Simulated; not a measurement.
CuCl: the effect of strain

The system is CuCl.

```xyz
4
Lattice="3.8318 0.0000 0.0000 -1.9159 3.3184 0.0000 0.0000 0.0000 6.4200" Properties=species:S:1:pos:R:3 pbc="T T T"
Cu    1.9159    1.1061    3.2100
Cu    0.0000    2.2123    0.0000
Cl    1.9159    1.1061    5.6817
Cl    0.0000    2.2123    2.4717
```

The cell isn't the ideal one: strained by -2 %.

Alike in all runs:

* Program: an electronic-structure code
* Task: single point
* Functional: PBE
* Potentials or basis: built-in PAW
* Cutoff: 420 eV (not typed: the program's choice for these potentials)
* k mesh: 6 × 6 × 3
* Occupations: fermi-dirac, width 0.05 eV
* Spin: no spin polarisation

```csv
strain,gap on the mesh (eV),pressure (GPa),largest force (eV/Å)
-0.02,0.50,-0.7,0.10
-0.01,?,?,?
0.01,0.41,-3.1,0.03
```

Task: What does the run with strain -0.01 give?

Result: gap on the mesh 0.47 eV; pressure -1.6 GPa; largest force 0.07 eV/Å.

Caveats: odd divisions of the mesh miss points on the zone boundary, where band edges often lie, so the gap on the mesh can be too wide.

Run times: 3 timed runs behind this (PBE single point; inputs of 4 atoms) took 1.5 s of wall time each, on 2 threads of Arm Neoverse V2. Launch command: `dft run input.yaml --threads 2 --pin off --max-ram 5632MiB --backend cpu --events-out ev --progress --plain --runs-dir out`. The hosts were shared, and the program was a development build.
